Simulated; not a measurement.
A plane-wave DFT run (scalar-relativistic PAW potentials unless the input names others): input and command.

```yaml
crystal:
  lattice:
    - [0.0, 1.79536365, 1.79536365]
    - [1.79536365, 0.0, 1.79536365]
    - [1.79536365, 1.79536365, 0.0]
  atoms:
    - { symbol: Na, position: [0.0, 0.0, 0.0] }
basis:
  ecutwfc: 420
kpoints:
  mp_grid: { grid: [14, 14, 14] }
hamiltonian:
  xc: pbe
  dispersion: d3bj
scf:
  occupations: { method: gaussian, width: 0.1 }
  max_iter: 60
output:
  forces: true
  eigenvalues: true
  stress: true
relax:
  adjacent_minimum: "off"
  f_tol: 0.01
  max_steps: 60
  cell: { stress_tol: 0.1 }
```

```bash
dft run input.yaml --threads 1 --pin off --max-ram 2560MiB --backend cpu --events-out ev --progress --plain --runs-dir out
```

Abridged log:
```
The last accepted step is kept in <dir> (removed where the run ends without a failure and the disk answers)
Pseudopotentials: kind: paw
Pseudopotential: Na, paw, valence charge 9, recommended cutoff 420 eV (normal)
Functional definition: PBE
Crystal: 1 atom, lattice volume = 11.574 Å³
Basis set: ecut = 420 eV, 259 PW (Γ), exchange–correlation on 36×36×36 points (8 copies of the dense FFT grid, shifted against one another)
Bands: 9, of which v1, the nominal top of the filled ones, is band 5 counted from 1 (4 counted from 0)
Symmetry: 48 space group operations
Space group: Fm-3m (ITA 225), of the structure as read, at distance tolerance 2.3e-5 Å
k-points: 104 of 2744
Initial density: superposition of atomic densities (neutral atoms: chi_scale 0, normalization atom), corrected by the library's trained network
Initial wavefunctions: pseudopotential atomic-orbital guess
Functional: x = pbe(κ = 0.804, μ = 0.21951497), c = pbe(β = 0.06672455)
SCF iter   1: F=—  HF=-1484.465222 eV  |F-HF|=—  |Δ(HF+E_count)|=         —  Δρ=6.16e-3  dr2=3.89e-3  ethr=1.77e-3  ⟨swp⟩=5.0  Hψ=6153  notcnv=0
SCF iter   2: F=—  HF=-1484.463715 eV  |F-HF|=—  |Δ(HF+E_count)|=   1.51e-3  Δρ=2.48e-3  dr2=4.43e-4  ethr=4.33e-5  ⟨swp⟩=1.3  Hψ=1863  notcnv=0
SCF iter   3: F=—  HF=-1484.463733 eV  |F-HF|=—  |Δ(HF+E_count)|=   1.86e-5  Δρ=8.06e-4  dr2=3.70e-5  ethr=4.92e-6  ⟨swp⟩=1.0  Hψ=892  notcnv=0
SCF iter   4: F=—  HF=-1484.463740 eV  |F-HF|=—  |Δ(HF+E_count)|=   6.19e-6  Δρ=2.34e-5  dr2=2.52e-8  ethr=4.12e-7  ⟨swp⟩=1.5  Hψ=953  notcnv=0  defer=1
SCF iter   5: F=-1484.463740 eV  HF=-1484.463740 eV  |F-HF|=7.99e-10  |Δ(HF+E_count)|=   6.40e-8  Δρ=3.19e-6  dr2=3.40e-10  ethr=2.80e-10  ⟨swp⟩=2.4  Hψ=1346  notcnv=0  defer=1
SCF iter   6: F=-1484.463740 eV  HF=-1484.463740 eV  |F-HF|=0.00e0  |Δ(HF+E_count)|=  9.27e-10  Δρ=1.40e-7  dr2=5.40e-13  ethr=3.77e-12  ⟨swp⟩=2.2  Hψ=3245  notcnv=0
SCF 1 converged in 6 iterations: F = -1484.463740 eV  dr2 = 5.40e-13
relax step   1: F+E_penalty+E_count = -1484.46373968 eV  Δ(F+E_penalty+E_count) = +0.000e0 eV  max|allowed force component| = 0.000e0 eV/Å  Δτ_max = 0.0000 Å  P = +74.342 GPa  Ω = 11.574 Å³  (6 SCF iters, dr2 threshold 1.00e-7 eV, accepted)
Crystal: 1 atom, lattice volume = 13.351 Å³
Initial density: handed on by an earlier stage of this run
Initial wavefunctions: those handed on with the density
SCF iter   1: F=—  HF=-1485.133907 eV  |F-HF|=—  |Δ(HF+E_count)|=         —  Δρ=5.19e-3  dr2=3.67e-3  ethr=4.06e-5  ⟨swp⟩=1.0  Hψ=7952  notcnv=0
SCF iter   2: F=—  HF=-1485.133156 eV  |F-HF|=—  |Δ(HF+E_count)|=   7.51e-4  Δρ=2.68e-3  dr2=7.03e-4  ethr=4.06e-5  ⟨swp⟩=1.3  Hψ=1015  notcnv=0
   ...
SCF iter   1: F=—  HF=-1486.579719 eV  |F-HF|=—  |Δ(HF+E_count)|=         —  Δρ=1.34e-4  dr2=1.10e-5  ethr=1.36e-7  ⟨swp⟩=2.9  Hψ=9129  notcnv=0
SCF iter   2: F=—  HF=-1486.579724 eV  |F-HF|=—  |Δ(HF+E_count)|=   5.17e-6  Δρ=6.44e-5  dr2=1.94e-6  ethr=1.22e-7  ⟨swp⟩=2.0  Hψ=1265  notcnv=0
SCF iter   3: F=-1486.579724 eV  HF=-1486.579724 eV  |F-HF|=2.45e-8  |Δ(HF+E_count)|=   2.34e-7  Δρ=1.04e-5  dr2=5.98e-8  ethr=1.11e-9  ⟨swp⟩=3.0  Hψ=3127  notcnv=0
SCF 17 converged in 3 iterations: F = -1486.579724 eV  dr2 = 5.98e-8
relax step  17: F+E_penalty+E_count = -1486.57972381 eV  Δ(F+E_penalty+E_count) = -8.838e-4 eV  max|allowed force component| = 0.000e0 eV/Å  Δτ_max = 0.0000 Å  P = +0.043 GPa  Ω = 33.839 Å³  energy of the carried Pulay correction = -4.602e-5 eV  (3 SCF iters, dr2 threshold 1.00e-7 eV, accepted)
Basis set: ecut = 420 eV, 645 PW (Γ), exchange–correlation on 50×50×50 points (8 copies of the dense FFT grid, shifted against one another)
SCF iter   1: F=—  HF=-1486.578971 eV  |F-HF|=—  |Δ(HF+E_count)|=         —  Δρ=4.47e-4  dr2=1.57e-6  ethr=4.38e-8  ⟨swp⟩=3.3  Hψ=8511  notcnv=0
SCF iter   2: F=—  HF=-1486.579574 eV  |F-HF|=—  |Δ(HF+E_count)|=   6.03e-4  Δρ=2.23e-4  dr2=3.62e-7  ethr=1.74e-8  ⟨swp⟩=2.0  Hψ=1308  notcnv=0
SCF iter   3: F=—  HF=-1486.579736 eV  |F-HF|=—  |Δ(HF+E_count)|=   1.62e-4  Δρ=1.41e-5  dr2=3.79e-9  ethr=4.02e-9  ⟨swp⟩=2.0  Hψ=1412  notcnv=0
SCF iter   4: F=—  HF=-1486.579737 eV  |F-HF|=—  |Δ(HF+E_count)|=   5.63e-7  Δρ=1.62e-6  dr2=2.27e-10  ethr=4.22e-11  ⟨swp⟩=2.0  Hψ=1412  notcnv=0
SCF iter   5: F=-1486.579737 eV  HF=-1486.579737 eV  |F-HF|=4.71e-11  |Δ(HF+E_count)|=   5.31e-9  Δρ=2.14e-7  dr2=9.24e-12  ethr=1.00e-12  ⟨swp⟩=4.5  Hψ=2695  notcnv=0
SCF 18 converged in 5 iterations: F = -1486.579737 eV  dr2 = 9.24e-12
SCF converged after 5 iterations
Free energy (F): -1486.579737 eV
Harris-Foulkes:  -1486.579737 eV  (|F-HF|=4.71e-11)
Internal energy: -1486.577542 eV  (E = F + TS)
E sigma→0 (E₀):  -1486.578639 eV
Entropy (-TS):   -0.002194 eV (-2.194 meV/atom)
Fermi energy:    2.140044 eV
  E_disp       = -0.168079  (pairwise vdW)
--- Forces (eV/Å), atoms counted from 1 ---
  atom   1  Na     0.00000000     0.00000000     0.00000000
--- Stress (GPa, compression-positive) ---
        0.040107       0.000000       0.000000
        0.000000       0.040107       0.000000
        0.000000       0.000000       0.040107
  P = ⅓ Tr σ = 0.0401 GPa (0.401 kbar)
--- Relaxed structure (15 steps of the walk, 15 accepted, 3 SCFs on fresh bases) ---
  F+E_penalty+E_count = -1486.57973653 eV   max|allowed force component| = 0.000e0 eV/Å   (the final SCF, on the basis selected at the relaxed cell)
  cell:  # Å, volume = 33.8391 Å³
    - [0.0, 2.56721895, 2.56721895]
    - [2.56721895, 0.0, 2.56721895]
    - [2.56721895, 2.56721895, 0.0]
  atoms:
    - { symbol: Na, position: [0.0, 0.0, 0.0] }
```

One setting here is unusual or wrong in general: a lattice far too small (lattice vectors times 0.700). For this cell it did little harm to the result, because the relaxation undid it: the run converged in 84 SCF iterations over all its steps (reference: 9) with an energy at zero smearing 0.03 meV/atom below the reference's, a relaxed volume of 33.84 Å³/atom, pressure 0.04 GPa, largest force 0.000 eV/Å, no gap on the mesh. A reference run of the cell with lattice vectors 0.0000 2.5648 2.5648; 2.5648 0.0000 2.5648; 2.5648 2.5648 0.0000 Å and the atoms in their places converged, and the end of its own relaxation has a relaxed volume of 33.74 Å³/atom, pressure 0.07 GPa, largest force 0.000 eV/Å, no gap on the mesh.

Time: 20 s on 1 thread of Arm Neoverse V2 (shared host), peak memory 0.35 GiB.